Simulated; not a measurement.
Set up this calculation, as the native input.

| Item | Value |
| --- | --- |
| Task | single point |
| Functional | PBE |
| Potentials or basis | built-in PAW |
| Cutoff | 420 eV (not typed: the program's choice for these potentials) |
| k mesh | 7 × 7 × 7 |
| Occupations | fermi-dirac, width 0.05 eV |
| Spin | no spin polarisation |

Crystal: BiTe3.

```xyz
4
Lattice="2.1584 1.2462 8.2915 -2.1584 1.2462 8.2915 0.0000 -2.4923 8.2915" Properties=species:S:1:pos:R:3 pbc="T T T"
Bi    0.0000    0.0000   15.1097
Te    0.0000    0.0000    4.8461
Te    0.0000    0.0000    0.5652
Te    0.0000    0.0000   19.3157
```

The cell comes from a database or a generator and needn't be the stable form of this composition.

These files were run (other wordings do the same):

input.yaml

```yaml
crystal:
  lattice:
    - [2.1583991894, 1.246152353, 8.2915284248]
    - [-2.1583991894, 1.246152353, 8.2915284248]
    - [0.0, -2.492304706, 8.2915284248]
  atoms:
    - { symbol: Bi, position: [0.607435, 0.607435, 0.607435] }
    - { symbol: Te, position: [0.19482, 0.19482, 0.19482] }
    - { symbol: Te, position: [0.022723, 0.022723, 0.022723] }
    - { symbol: Te, position: [0.776523, 0.776523, 0.776523] }
hamiltonian:
  xc: pbe
  pseudopotentials: { kind: paw }
kpoints:
  mp_grid: { grid: [7, 7, 7] }
scf:
  occupations: { method: fermi_dirac, width: 0.05 }
output:
  forces: true
  stress: true
  eigenvalues: true
```

Potentials or basis: built-in PAW.

The run is started by

```sh
$ dft run input.yaml --threads 2 --pin off --max-ram 5120MiB --backend cpu --events-out ev --progress --plain --runs-dir out
```

It gave:

* Pressure: 0.0 GPa
* Largest force: 0.072 eV/Å
* Band gap on the k mesh: none (metal or under the smearing width)

Caveat: spin-orbit coupling is left out, which moves the levels of the heavy elements.

It took 12 s on 2 threads of Arm Neoverse V1 (shared host), peak memory 0.46 GiB.
